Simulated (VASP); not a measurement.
# H4C (I-43m) in VASP: single point with PBE+D3(BJ)

Aim: the single point of H4C with PBE+D3(BJ).

Everything below comes from runs of VASP 6.6.1. Logs are shortened: lines on timing, memory, paths and dates and some standing lists are left out, and cuts for length are marked.

## Step 1: The structure

Symmetry: I-43m, No. 217, cubic system. The conventional cell has a = 4.958 Å, b = 4.958 Å, c = 4.958 Å, α = 90.00°, β = 90.00°, γ = 90.00°. H (site symmetry 3m) is surrounded by 1 C at 1.09 Å. Around C (site symmetry -43m) lie 4 H at 1.09 Å.

The cell comes from a database or a generator and needn't be the stable form of this composition.

## Step 2: Single point, PBE+D3(BJ)

Contents of INCAR:

```
SYSTEM = H4C
PREC = Accurate
ENCUT = 520
EDIFF = 1E-6
ISMEAR = 0
SIGMA = 0.1
LREAL = .FALSE.
LASPH = .TRUE.
NELM = 100
ALGO = Normal
ISIF = 2
LWAVE = .FALSE.
LCHARG = .FALSE.
GGA = PE
IVDW = 12
NBANDS = 12
```

Contents of KPOINTS:

```
regular mesh
0
G
  6 6 6
  0 0 0
```

Contents of POSCAR:

```
H4C
1.0
   -2.4789246809      2.4789246809      2.4789246809
    2.4789246809     -2.4789246809      2.4789246809
    2.4789246809      2.4789246809     -2.4789246809
H C
4 1
Direct
    0.0000000000      0.0000000000      0.7463128700
    0.7463128700      0.0000000000      0.0000000000
    0.0000000000      0.7463128700      0.0000000000
    0.2536871300      0.2536871300      0.2536871300
    0.0000000000      0.0000000000      0.0000000000
```

Potentials or basis: VASP PAW PBE potentials, release 64 (H, C).

Command:

```sh
$ cat potpaw_PBE.64/H/POTCAR potpaw_PBE.64/C/POTCAR > POTCAR
$ mpirun -np 1 vasp_std > vasp.out
```

OUTCAR:

```text
SYSTEM = H4C
   PREC = Accurate
   ENCUT = 520
   EDIFF = 1E-6
   ISMEAR = 0
   LREAL = .FALSE.
   LASPH = .TRUE.
   NELM = 100
   ISIF = 2
   GGA = PE
   IVDW = 12
 IVDW          = 12

 ion  position               nearest neighbor table
   1  0.000  0.000  0.746-   5 1.09
   2  0.746  0.000  0.000-   5 1.09
   3  0.000  0.746  0.000-   5 1.09
   4  0.254  0.254  0.254-   5 1.09
   5  0.000  0.000  0.000-   1 1.09   2 1.09   3 1.09   4 1.09

  LATTYP: Found a body centered cubic cell.
 ALAT       =     4.9578493618

  Lattice vectors:

 A1 = (  -2.4789246809,   2.4789246809,   2.4789246809)
 A2 = (   2.4789246809,  -2.4789246809,   2.4789246809)
 A3 = (   2.4789246809,   2.4789246809,  -2.4789246809)

Analysis of symmetry for initial positions (statically):
=====================================================================
 Subroutine PRICEL returns:
 Original cell was already a primitive cell.

 Routine SETGRP: Setting up the symmetry group for a
 body centered cubic supercell.

 Subroutine GETGRP returns: Found 24 space group operations
 (whereof 24 operations were pure point group operations)
 out of a pool of 48 trial point group operations.

The static configuration has the point symmetry T_d .

Analysis of symmetry for dynamics (positions and initial velocities):
=====================================================================
 Subroutine PRICEL returns:
 Original cell was already a primitive cell.

 Routine SETGRP: Setting up the symmetry group for a
 body centered cubic supercell.

 Subroutine GETGRP returns: Found 24 space group operations
 (whereof 24 operations were pure point group operations)
 out of a pool of 48 trial point group operations.

The dynamic configuration has the point symmetry T_d .

 Subroutine INISYM returns: Found 24 space group operations
 (whereof 24 operations are pure point group operations),
 and found     1 'primitive' translations

----------------------------------------------------------------------------------------

                                     Primitive cell

  volume of cell :      60.9326

  direct lattice vectors                    reciprocal lattice vectors
    -2.478924681  2.478924681  2.478924681     0.000000000  0.201700360  0.201700360
     2.478924681 -2.478924681  2.478924681     0.201700360  0.000000000  0.201700360
     2.478924681  2.478924681 -2.478924681     0.201700360  0.201700360  0.000000000

  length of vectors
     4.293623495  4.293623495  4.293623495     0.285247384  0.285247384  0.285247384

  position of ions in fractional coordinates (direct lattice)
     0.000000000  0.000000000  0.746312870
     0.746312870  0.000000000  0.000000000
     0.000000000  0.746312870  0.000000000
     0.253687130  0.253687130  0.253687130
     0.000000000  0.000000000  0.000000000

  ion indices of the primitive-cell ions
   primitive index   ion index
                 1           1
                 2           2
                 3           3
                 4           4
                 5           5

----------------------------------------------------------------------------------------

 KPOINTS: regular mesh

Automatic generation of k-mesh.
 Grid dimensions read from file:
 generate k-points for:    6    6    6

 Generating k-lattice:

  Cartesian coordinates                     Fractional coordinates (reciprocal lattice)
     0.000000000  0.033616727  0.033616727     0.166666667  0.000000000  0.000000000
     0.033616727  0.000000000  0.033616727     0.000000000  0.166666667  0.000000000
     0.033616727  0.033616727  0.000000000     0.000000000  0.000000000  0.166666667

  Length of vectors
     0.047541231  0.047541231  0.047541231

  Shift w.r.t. Gamma in fractional coordinates (k-lattice)
     0.000000000  0.000000000  0.000000000

 Subroutine IBZKPT returns following result:
 ===========================================

 Found     16 irreducible k-points:

 Following reciprocal coordinates:
            Coordinates               Weight
  0.000000  0.000000  0.000000      1.000000
  0.166667  0.000000  0.000000     12.000000
  0.333333  0.000000  0.000000     12.000000
  0.500000  0.000000  0.000000      6.000000
  0.166667  0.166667  0.000000     24.000000
  0.333333  0.166667  0.000000     48.000000
[... 8 lines left out ...]
  0.500000  0.500000  0.333333     12.000000
  0.500000  0.500000  0.500000      1.000000
   k-points           NKPTS =     16   k-points in BZ     NKDIM =     16   number of bands    NBANDS=     12
   number of dos      NEDOS =    301   number of ions     NIONS =      5
   total plane-waves  NPLWV =  32768
   dimension x,y,z NGX =    32 NGY =   32 NGZ =   32
   dimension x,y,z NGXF=    64 NGYF=   64 NGZF=   64
   ions per type =               4   1
   NGX,Y,Z   is equivalent  to a cutoff of  12.39, 12.39, 12.39 a.u.
   NGXF,Y,Z  is equivalent  to a cutoff of  24.78, 24.78, 24.78 a.u.
 SYSTEM =  H4C
   PREC   = accura    normal or accurate (medium, high low for compatibility)
   ISTART =      0    job   : 0-new  1-cont  2-samecut
   ICHARG =      2    charge: 1-file 2-atom 10-const
   ISPIN  =      1    spin polarized calculation?
   LNONCOLLINEAR =      F non collinear calculations
   LSORBIT =      F    spin-orbit coupling
   LASPH  =      T    aspherical Exc in radial PAW
   ENCUT  =  520.0 eV  38.22 Ry    6.18 a.u.   7.98  7.98  7.98*2*pi/ulx,y,z
   NELM   =    100;   NELMIN=  2; NELMDL= -5     # of ELM steps
   EDIFF  = 0.1E-05   stopping-criterion for ELM
   LREAL  =      F    real-space projection
   EDIFFG = 0.1E-04   stopping-criterion for IOM
   NSW    =      0    number of steps for IOM
   IBRION =     -1    ionic relax: 0-MD 1-quasi-New 2-CG
   NFREE  =      0    steps in history (QN), initial steepest desc. (CG)
   ISIF   =      2    stress and relaxation
   ISYM   =      2    0-nonsym 1-usesym 2-fastsym
   POTIM  = 0.5000    time-step for ionic-motion
   TEBEG  =    0.0;   TEEND  =   0.0 temperature during run
   PSTRESS=    0.0 pullay stress
   NELECT =       8.0000    total number of electrons
   NUPDOWN=      -1.0000    fix difference up-down
   EMIN   =  10.00;   EMAX   =-10.00  energy-range for DOS
   EFERMI =   0.00;   METHOD = LEGACY
   ISMEAR =     0;   SIGMA  =   0.10  broadening in eV -4-tet -1-fermi 0-gaus
   EFERMI_NEDOS =   21; number of points for ismear=-14 and -15
   IALGO  =     38    algorithm
   IMIX   =      4    mixing-type and parameters
     AMIX     =   0.40;   BMIX     =  1.00
     AMIX_MAG =   1.60;   BMIX_MAG =  1.00
  volume/ion in A,a.u.               =      12.19        82.24
  Fermi-wavevector in a.u.,A,eV,Ry     =   0.832060  1.572366  9.419646  0.692324
  Thomas-Fermi vector in A             =   1.945052
   LORBIT       =      0    0 simple, 1 ext, 2 COOP (PROOUT), +10 PAW based schemes
   GGA     = PE    functional components
   LHFCALC =     F    Hartree Fock is set to
   AEXX    =    0.0000 exact exchange contribution
   IVDW    =    12    specifies the selected vdW correction
   LEPSILON=     F    determine dielectric tensor
   LRPA    =     F    only Hartree local field effects (RPA)
 non-spin polarized calculation
 Gauss-broadening in eV      SIGMA  =   0.10
  energy-cutoff  :      520.00
  volume of cell :       60.93
 maximum number of plane-waves:      1662
   NGX = 15   NGY = 15   NGZ = 15

 number of electron       7.9999999 magnetization

 Free energy of the ion-electron system (eV)
  ---------------------------------------------------
  ext. energy  EPLUGINS =         0.00000000
  ---------------------------------------------------
  free energy    TOTEN  =       -24.06935563 eV

  energy without entropy =      -24.06935563  energy(sigma->0) =      -24.06935563

 E-fermi :  -6.5426     XC(G=0):  -5.6794

 val. band max:       -7.0082076835   @ k =   0.0000   0.0000   0.0000
 cond. band min:       0.6864700062   @ k =   0.0000   0.0000   0.0000
 fundamental gap:      7.6946776897
 Fermi energy:        -6.5426157166

 k-point     1 :       0.0000    0.0000    0.0000
  band No.  band energies     occupation
      1     -15.1715      2.00000
      2      -7.0082      2.00000
      3      -7.0082      2.00000
      4      -7.0082      2.00000
      5       0.6865      0.00000
      6       5.5272      0.00000
      7       5.5272      0.00000
      8       5.5272      0.00000
      9       9.5486      0.00000
     10       9.5486      0.00000
     11      10.2183      0.00000
     12      10.2183      0.00000

 k-point     2 :       0.1667    0.0000    0.0000
  band No.  band energies     occupation
      1     -15.1202      2.00000
      2      -7.2134      2.00000
      3      -7.0743      2.00000
      4      -7.0117      2.00000
      5       1.1347      0.00000
      6       5.1282      0.00000
      7       5.2375      0.00000
      8       6.0364      0.00000
      9       8.2678      0.00000
     10       8.8662      0.00000
     11      11.2087      0.00000
     12      11.6925      0.00000

 k-point     3 :       0.3333    0.0000    0.0000
  band No.  band energies     occupation
      1     -15.0133      2.00000
      2      -7.5965      2.00000
      3      -7.2013      2.00000
      4      -7.0187      2.00000
      5       2.1200      0.00000
      6       4.4911      0.00000
      7       4.5449      0.00000
      8       7.4023      0.00000
      9       8.4071      0.00000
     10       8.6595      0.00000
     11      10.3762      0.00000
     12      11.7488      0.00000
[... 166 lines left out ...]
 k-point    15 :       0.5000    0.5000    0.3333
  band No.  band energies     occupation
      1     -14.8486      2.00000
      2      -7.6148      2.00000
      3      -7.4874      2.00000
      4      -7.4311      2.00000
      5       3.9525      0.00000
      6       3.9835      0.00000
      7       5.8435      0.00000
      8       6.0259      0.00000
      9       7.2997      0.00000
     10       8.7091      0.00000
     11       9.7281      0.00000
     12      10.2515      0.00000

 k-point    16 :       0.5000    0.5000    0.5000
  band No.  band energies     occupation
      1     -14.8111      2.00000
      2      -7.5579      2.00000
      3      -7.5579      2.00000
      4      -7.5579      2.00000
      5       3.8848      0.00000
      6       3.8848      0.00000
      7       6.7815      0.00000
      8       6.7815      0.00000
      9       6.7815      0.00000
     10       9.4873      0.00000
     11       9.5605      0.00000
     12       9.5605      0.00000

------------------------ aborting loop because EDIFF is reached ----------------------------------------

 Edisp (eV)   -0.12612

 E8    (eV) :    -0.0249

  FORCE on cell =-STRESS in cart. coord.  units (eV):
  Direction    XX          YY          ZZ          XY          YZ          ZX
  --------------------------------------------------------------------------------------
  -------------------------------------------------------------------------------------
  Total       0.15586     0.15586     0.15586     0.00000    -0.00000    -0.00000
  in kB       4.09819     4.09819     4.09819     0.00000    -0.00000    -0.00000
  external pressure =        4.10 kB  Pullay stress =        0.00 kB

 VOLUME and BASIS-vectors are now :
 -----------------------------------------------------------------------------
  energy-cutoff  :      520.00
  volume of cell :       60.93
      direct lattice vectors                 reciprocal lattice vectors
    -2.478924681  2.478924681  2.478924681     0.000000000  0.201700360  0.201700360
     2.478924681 -2.478924681  2.478924681     0.201700360  0.000000000  0.201700360
     2.478924681  2.478924681 -2.478924681     0.201700360  0.201700360  0.000000000

 POSITION                                       TOTAL-FORCE (eV/Angst)
 -----------------------------------------------------------------------------------
      1.85005      1.85005     -1.85005        -0.138507     -0.138507      0.138507
     -1.85005      1.85005      1.85005         0.138507     -0.138507     -0.138507
      1.85005     -1.85005      1.85005        -0.138507      0.138507     -0.138507
      0.62887      0.62887      0.62887         0.138507      0.138507      0.138507
      0.00000      0.00000      0.00000        -0.000000     -0.000000     -0.000000
 -----------------------------------------------------------------------------------
    total drift:                               -0.000000     -0.000000     -0.000000

  FREE ENERGIE OF THE ION-ELECTRON SYSTEM (eV)
  ---------------------------------------------------
  free  energy   TOTEN  =       -24.1954801081 eV

  energy  without entropy=      -24.1954801081  energy(sigma->0) =      -24.19548011
```

Wall time 5.9 s (1 thread of Intel Xeon 6975P-C (Granite Rapids), shared host); peak memory 0.17 GiB.

What came out:

| Quantity | Value |
| --- | --- |
| Free energy | -24.1955 eV |
| Pressure | 0.4 GPa |
| Largest force | 0.240 eV/Å |
| Band gap on the k mesh | 7.69 eV, direct |
| Dispersion energy per atom | -0.025 eV |

Forces on the atoms (eV/Å):
```
H   -0.139 -0.139  0.139
H    0.139 -0.139 -0.139
H   -0.139  0.139 -0.139
H    0.139  0.139  0.139
C    0.000  0.000  0.000
```

Levels at points of the mesh, in eV from the valence-band top:
| k point | band 1 | band 2 | band 3 | band 4 | band 5 | band 6 | band 7 | band 8 |
| --- | --- | --- | --- | --- | --- | --- | --- | --- |
| (0.00, 0.00, 0.00) | -8.16 | 0.00 | 0.00 | 0.00 | 7.69 | 12.54 | 12.54 | 12.54 |
| (0.50, 0.00, 0.00) | -7.95 | -0.77 | -0.25 | -0.01 | 9.70 | 11.15 | 11.32 | 15.60 |
| (0.50, 0.50, 0.50) | -7.80 | -0.55 | -0.55 | -0.55 | 10.89 | 10.89 | 13.79 | 13.79 |

A k mesh can miss the band edges. As with any semilocal functional, this PBE gap is likely too small.
